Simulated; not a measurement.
Crystal: FeNi (Tetrataenite).

```xyz
2
Lattice="2.5330 0.0000 0.0000 0.0000 2.5330 0.0000 0.0000 0.0000 3.5820" Properties=species:S:1:pos:R:3 pbc="T T T"
Ni    1.2665    1.2665    1.7910
Fe    0.0000    0.0000    0.0000
```

* Program: an electronic-structure code
* Task: single point
* Functional: PBE
* Potentials or basis: all-electron LAPW, scalar-relativistic
* Cutoff: 298 eV (chosen from the basis error)
* Basis error allowed: 0.001 eV/atom
* k mesh: 10 × 10 × 8
* Occupations: fermi-dirac, width 0.05 eV
* Spin: collinear spin, ferromagnetic start
* Starting moments: [1.0, 3.0] μB

On this cell: pressure -2.6 GPa; largest force under 0.003 eV/Å; net moment 3.31 μB per cell; site moments Ni +0.66; Fe +2.73 μB; band gap on the k mesh none (metal or under the smearing width).

The same run follows on a disturbed copy (atoms moved at random, drawn with an rms of 0.05 Å):

```
Ni Fe
1.0
     2.53300    0.00000    0.00000
     0.00000    2.53300    0.00000
     0.00000    0.00000    3.58200
Ni Fe
1 1
Direct
  0.50034 0.48919 0.50325
  0.00344 0.99289 0.01196
```

Problem. What changes?

Solution. The energy (extrapolated to zero smearing) moves by +2.2 meV/atom; pressure -2.5 GPa; largest force 0.263 eV/Å; net moment 3.31 μB per cell; site moments Ni +0.67; Fe +2.73 μB; band gap on the k mesh none (metal or under the smearing width).

Forces in eV/Å, atoms in the order of the input:
```
Ni   0.032  0.039  0.258
Fe  -0.032 -0.039 -0.258
```

Of two timed runs behind this (PBE single point; inputs of 2 atoms), the shorter needed 30 s of wall time and the longer 2.7 min, on 2 threads of Arm Neoverse V2. Launch command: `dft run input.yaml --threads 2 --pin off --max-ram 6144MiB --backend cpu --events-out ev --progress --plain --runs-dir out`. The hosts were shared, and the program was a development build.
